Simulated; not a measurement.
Relax this structure to zero stress and force, keeping its symmetry:

```yaml
crystal:
  lattice:
    - [0.00000, 2.47982, 2.47982]
    - [2.47982, 0.00000, 2.47982]
    - [2.47982, 2.47982, 0.00000]
  atoms:
    - { symbol: Ti, position: [0.75000, 0.75000, 0.75000] }
    - { symbol: B, position: [0.00000, 0.00000, 0.00000] }
```

Theory: DFT PBE, scalar-relativistic, plane waves, PAW.

Cutoff 420 eV; k points 14×14×14 on the computed 2-atom cell (Γ-centred); Gaussian smearing, width 0.10 eV; no spin polarisation.

Problem. What does it relax to?

Solution. The volume stays the same within 0.01 Å³/atom to 15.25 Å³/atom, and the energy changes by under 0.1 meV/atom. Final structure:
```xyz
2
Lattice="0.0000 2.4798 2.4798 2.4798 0.0000 2.4798 2.4798 2.4798 0.0000" Properties=species:S:1:pos:R:3 pbc="T T T"
Ti    3.7197    3.7197    3.7197
B     0.0000    0.0000    0.0000
```

Timing: a run of the PBE cell relaxation behind this (2 atoms in its input) took 4.3 s on 2 threads of Arm Neoverse V1, with a peak memory of 0.35 GiB. The host was shared, and the program was a development build.
